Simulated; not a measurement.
Crystal: Y2C.

```
CELL_PARAMETERS angstrom
1.81242 1.04640 5.98800
-1.81242 1.04640 5.98800
0.00000 -2.09280 5.98800
ATOMIC_POSITIONS crystal
Y 0.74207 0.74207 0.74207
Y 0.25793 0.25793 0.25793
C 0.00000 0.00000 0.00000
```

Base run:

- Program: an electronic-structure code
- Functional: r2SCAN0
- Potentials or basis: built-in PAW
- Cutoff: 500 eV (not typed: the program's choice for these potentials)
- k mesh: 5 × 5 × 5
- Occupations: fermi-dirac, width 0.05 eV
- Spin: no spin polarisation

Its results: band gap on the k mesh 0.88 eV, indirect (least direct gap 1.28 eV); pressure 0.7 GPa; largest force 0.291 eV/Å.

Q: After a change of settings the same cell gave: band gap on the k mesh none (metal or under the smearing width); pressure -5.3 GPa; largest force 0.714 eV/Å. Which change was it?
A. functional from r2SCAN0 to r2SCAN
B. functional from r2SCAN0 to LDA; cutoff from 500 eV (not typed: the program's choice for these potentials) to 420 eV (not typed: the program's choice for these potentials)
C. functional from r2SCAN0 to PBE0; cutoff from 500 eV (not typed: the program's choice for these potentials) to 420 eV (not typed: the program's choice for these potentials)
D. functional from r2SCAN0 to PBEsol; cutoff from 500 eV (not typed: the program's choice for these potentials) to 420 eV (not typed: the program's choice for these potentials)

A: B.

r2SCAN0 gives the wider gap, since exact exchange removes part of the self-interaction.

Caveats: some runs use coarse meshes; the PAW data sets come from PBE, with cores solved anew for the run's functional, which leaves a small shift of forces and pressure; odd divisions of the mesh miss points on the zone boundary, where band edges often lie, so the gap on the mesh can be too wide (some runs); the thresholds are loose for stress (some runs).

Time and hardware: 6 timed runs behind this (inputs of 3 atoms) took 1.9 to 54 s of wall time each (median 15 s), on 2 threads of Arm Neoverse V2. Launch command: `dft run input.yaml --threads 2 --pin off --max-ram 5632MiB --backend cpu --events-out ev --progress --plain --runs-dir out`. The hosts were shared, so the times are rough. The program was a development build.
